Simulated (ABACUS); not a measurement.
VO2:

```
V O
1.0
     2.51207   -1.53360    0.00000
     2.51207    1.53360    0.00000
    -1.55291    0.00000    4.80323
V O
1 2
Direct
  0.00000 0.00000 0.00000
  0.26167 0.26167 0.79892
  0.73833 0.73833 0.20108
```

The cell comes from a database or a generator and needn't be the stable form of this composition.

Base run:

| Item | Value |
| --- | --- |
| Program | ABACUS 3.10.1 |
| Functional | PBE |
| Potentials or basis | SG15 ONCV 1.2 PBE |
| Cutoff | 1143 eV |
| Density cutoff | 4572 eV |
| Basis | plane waves |
| k mesh | 10 × 10 × 6 |
| Occupations | fermi-dirac, width 0.05 eV |
| Spin | collinear spin, ferromagnetic start |
| Starting moments | [2.0, 0.0, 0.0] μB |

Its results: band gap on the k mesh none (metal or under the smearing width); pressure -7.1 GPa; net moment 1.00 μB per cell; largest force 0.511 eV/Å.

Task: After a change of settings the same cell gave: band gap on the k mesh none (metal or under the smearing width); pressure -12.4 GPa; net moment 1.00 μB per cell; largest force 0.751 eV/Å. Which change was it?
A. functional from PBE to PBEsol
B. functional from PBE to PW91
C. functional from PBE to LDA
D. functional from PBE to SOGGA

Result: A.

PBEsol binds more tightly than PBE, so the same cell stands under less pressure.

Caveats: semilocal functionals often make such compounds metallic where correlation or magnetic order opens a gap, which also shifts bond lengths; the potentials were made for another functional, which shifts forces and pressure (some runs).

Wall times with 3 atoms in the input: PW91 single point, 3.7 min; LDA single point, 3.7 min; PBE single point, 4.1 min; PBEsol single point, 5.1 min; SOGGA single point, 5.2 min. They ran on 4 MPI ranks of AMD EPYC (Zen 3). Launch command: `OMP_NUM_THREADS=1 mpirun -np 4 abacus > log`. The times give a sense of scale, and aren't a controlled comparison. The hosts were shared with other jobs.
